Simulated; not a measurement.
# LuB2Ru3: the cost of one run

Method: DFT PBE, plane waves, PAW, scalar-relativistic, no spin polarisation.

### 1 The starting structure

The cell holds 6 atoms (B2LuRu3): a = 5.401 Å, b = 5.401 Å, c = 2.995 Å, α = 90.00°, β = 90.00°, γ = 60.00°.

Structure file:

```cif
data_structure
_symmetry_space_group_name_H-M 'P 1'
_symmetry_Int_Tables_number 1
_cell_length_a 5.4007
_cell_length_b 5.4007
_cell_length_c 2.9948
_cell_angle_alpha 90.000
_cell_angle_beta 90.000
_cell_angle_gamma 60.000
_cell_volume 75.65
loop_
_atom_site_label
_atom_site_type_symbol
_atom_site_fract_x
_atom_site_fract_y
_atom_site_fract_z
_atom_site_occupancy
Ru1 Ru 0.50000 0.50000 0.50000 1
Ru2 Ru 0.50000 0.00000 0.50000 1
Ru3 Ru 0.00000 0.50000 0.50000 1
Lu1 Lu 0.00000 0.00000 0.00000 1
B1 B 0.33330 0.33340 0.00000 1
B2 B 0.66660 0.66670 0.00000 1
```

### 2 Molecular dynamics

The input, input.yaml:

```yaml
crystal:
  lattice:
    - [2.70035, 4.677142, 0.0]
    - [-2.70035, 4.677142, 0.0]
    - [0.0, 0.0, 2.994762]
  atoms:
    - { symbol: Ru, position: [0.5, 0.5, 0.5] }
    - { symbol: Ru, position: [0.5, 0.0, 0.5] }
    - { symbol: Ru, position: [0.0, 0.5, 0.5] }
    - { symbol: Lu, position: [0.0, 0.0, 0.0] }
    - { symbol: B, position: [0.3333, 0.3334, 0.0] }
    - { symbol: B, position: [0.6666, 0.6667, 0.0] }
kpoints:
  mp_grid: { grid: [3, 3, 5] }
magnetization:
  spin_polarized: false
scf:
  occupations: { method: gaussian, width: 0.1 }
hamiltonian:
  pseudopotentials: { kind: paw }
  xc: pbe
basis:
  ecutwfc: 420
md:
  timestep: 3.0
  n_steps: 40
  ensemble: npt_langevin
  temperature: 2000.0
  initial_velocities: maxwell_boltzmann
  seed: 726098
  pressure: 0.0
```

On the command line:

```
dft run input.yaml --threads 2 --pin off --max-ram 2560MiB --backend cpu --events-out ev --progress --plain --runs-dir out
```

**Question.** How long does this run take on 2 threads of Arm Neoverse V1, shared host, and how much memory does it need?

About 4.6 min, with a peak of 0.44 GiB.
